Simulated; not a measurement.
Runs of the program on LuAl3. It takes space group Pm-3m (No. 221, cubic). Conventional cell: a = 4.169 Å, b = 4.169 Å, c = 4.169 Å, α = 90.00°, β = 90.00°, γ = 90.00°. Lu (site symmetry m-3m) is surrounded by 12 Al at 2.95 Å. Al (site symmetry 4/mmm) has 4 Lu at 2.95 Å and 8 Al at 2.95 Å as nearest neighbours. The cell comes from a database or a generator and needn't be the stable form of this composition.

```tsv
task	level	cutoff (eV)	basis error allowed	pressure (GPa)
single point	PBEsol	186	0.001 eV/atom	-1.5
band structure	PBEsol	170	0.002 eV/atom	-1.5
band structure	r2SCAN	170	0.002 eV/atom	-0.6
band structure	LDA	170	0.002 eV/atom	(a)
```

Alike in all rows: potentials or basis all-electron LAPW, scalar-relativistic; no spin polarisation; cell as given; k mesh 7 × 7 × 7; smearing fermi-dirac 0.05 eV.

Task: Estimate the missing entries.

Result: (a) -4.1.

Not every run made on this cell is shown here.

Cost: 4 timed runs behind this (inputs of 4 atoms) took 7.2 to 13 s of wall time each, on 2 threads of Arm Neoverse V1 or Arm Neoverse V2. The hosts were shared, so the times are rough. The program was a development build.
